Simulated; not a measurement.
Input of a run:

The input input.yaml:

```yaml
crystal:
  lattice:
    - [2.1432990152, -5.2837738283, 0.0]
    - [2.1432990152, 5.2837738283, 0.0]
    - [0.0, 0.0, 3.83365494]
  atoms:
    - { symbol: "Y", position: [0.85937218, 0.14062782, 0.25] }
    - { symbol: "Y", position: [0.14062782, 0.85937218, 0.75] }
    - { symbol: Si, position: [0.57552388, 0.42447612, 0.25] }
    - { symbol: Si, position: [0.42447612, 0.57552388, 0.75] }
hamiltonian:
  xc: pbesol
  pseudopotentials: { kind: paw }
  dispersion: d3bj
kpoints:
  mp_grid: { grid: [7, 7, 7] }
scf:
  occupations: { method: fermi_dirac, width: 0.05 }
output:
  forces: true
  stress: true
relax:
  f_tol: 0.01
  max_steps: 40
  cell: { stress_tol: 0.05 }
```

Potentials or basis: built-in PAW.

Launch:

```console
$ dft run input.yaml --threads 2 --pin off --max-ram 5120MiB --backend cpu --events-out ev --progress --plain --runs-dir out
```

What does it give for the space group after relaxing (to 0.05 Å)?

Cmcm (No. 63).

What does it give for the relaxed volume?

20.37 Å³/atom.

Predict the relaxed cell.

a = 5.578 Å, b = 5.578 Å, c = 3.769 Å, α = 90.00°, β = 90.00°, γ = 135.97°.

The path:
| step | energy change (eV) | largest force (eV/Å) | volume (Å³) |
| --- | --- | --- | --- |
| 1 | 0.0000 | 0.0619 | 86.83 |
| 2 | -0.0997 | 0.0511 | 82.15 |
| 3 | -0.1019 | 0.0272 | 81.48 |
| 4 | -0.1021 | 0.0044 | 81.49 |
| 5 | -0.1017 | 0.0044 | 81.49 |

Caveat: the plane-wave basis is chosen anew once the cell has moved, so the energies of steps on either side of that aren't comparable; the PAW data sets come from PBE, with cores solved anew for the run's functional, which leaves a small shift of forces and pressure.

Timing: the PBEsol+D3(BJ) cell relaxation behind this (4 atoms in its input) needed 27 s of wall time on 2 threads of Arm Neoverse N1, with a peak memory of 0.42 GiB. The host was shared, so the time is rough. The program was a development build.
